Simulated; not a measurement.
A run of the program is set up as follows.

File input.yaml:

```yaml
crystal:
  lattice:
    - [2.0327141219, 1.1735880455, 3.7165943]
    - [-2.0327141219, 1.1735880455, 3.7165943]
    - [0.0, -2.3471760909, 3.7165943]
  atoms:
    - { symbol: Sb, position: [0.77090159, 0.77090159, 0.77090159] }
    - { symbol: As, position: [0.22910041, 0.22910041, 0.22910041] }
kpoints:
  mp_grid: { grid: [6, 6, 6] }
scf:
  occupations: { method: fermi_dirac, width: 0.05 }
hamiltonian:
  xc: lda
  pseudopotentials: { kind: all_electron, lapw: { basis_error: 0.001 } }
output:
  forces: true
  stress: true
elastic:
  mode: clamped_ion
  stencil: two_point
```

Potentials or basis: all-electron LAPW, scalar-relativistic.

Command:

```bash
$ dft run input.yaml --threads 1 --pin off --max-ram 3072MiB --backend cpu --events-out ev --progress --plain --runs-dir out
```

Task: Predict the Voigt bulk modulus.

Result: 56 GPa.

Task: Estimate the largest force.

Result: 0.052 eV/Å.

Elastic tensor in Voigt notation (GPa, ions clamped, in the Cartesian axes of the cell as first typed):
```
119  31  35 -25   0   0
 31 119  35  25   0   0
 34  34  68   0   0   0
-25  25   0  54   0   0
  0   0   0   0  54 -25
  0   0   0   0 -25  44
```

Caveat: the cell is more than 3 GPa from zero pressure, which shifts response properties; the k mesh is thin for a metal, which can move the energy by tens of meV per atom; elastic constants of metals need much finer meshes, so these are rough. The run has no spin-orbit coupling, so splittings on Sb are missing.

The LDA elastic-constant run behind this (2 atoms in its input) took 3.1 min of wall time on one thread of Intel Xeon at 2.7 GHz, with a peak memory of 0.43 GiB. The host was shared, and the program was a development build.
